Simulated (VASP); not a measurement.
The system is ScF3.

```xyz
4
Lattice="4.0125 0.0000 0.0000 0.0000 4.0125 0.0000 0.0000 0.0000 4.0125" Properties=species:S:1:pos:R:3 pbc="T T T"
Sc    0.0000    0.0000    0.0000
F     0.0000    0.0000    2.0062
F     0.0000    2.0062    0.0000
F     2.0062    0.0000    0.0000
```

Base run:

```yaml
Program: VASP 6.6.1
Functional: r2SCAN
Potentials_or_basis: VASP PAW PBE potentials, release 64 (Sc_sv, F)
Cutoff: 520 eV
k_mesh: 7 × 7 × 7
Occupations: fermi-dirac, width 0.05 eV
Spin: no spin polarisation
```

Its results: band gap on the k mesh 7.12 eV, indirect (least direct gap 7.61 eV); pressure 2.4 GPa.

Problem. After a change of settings the same cell gave: band gap on the k mesh 6.63 eV, indirect (least direct gap 7.12 eV); pressure 3.5 GPa. Which change was it?
A. functional from r2SCAN to TPSS; further incar settings from ALGO = Normal; EDIFF = 1e-06; NBANDS = 24 to ALGO = Normal; EDIFF = 1e-07; NBANDS = 24
B. functional from r2SCAN to SCAN; further incar settings from ALGO = Normal; EDIFF = 1e-06; NBANDS = 24 to ALGO = Normal; EDIFF = 1e-06
C. functional from r2SCAN to rSCAN; further incar settings from ALGO = Normal; EDIFF = 1e-06; NBANDS = 24 to ALGO = Normal; EDIFF = 1e-06

Solution. A.

Caveats: the PAW data sets were made with another functional, which shifts forces and pressure a little.

Runs at the PBE level aren't shown here.

Wall time of the runs with 4 atoms in the input: TPSS band structure, 2.6 min; rSCAN band structure, 2.9 min; SCAN band structure, 3.1 min; r2SCAN band structure, 3.1 min. They ran on one MPI rank of Intel Xeon 6975P-C (Granite Rapids). Launch command: `mpirun -np 1 vasp_std > vasp.out`. This isn't a like-for-like benchmark. The hosts were shared, so the times are rough.
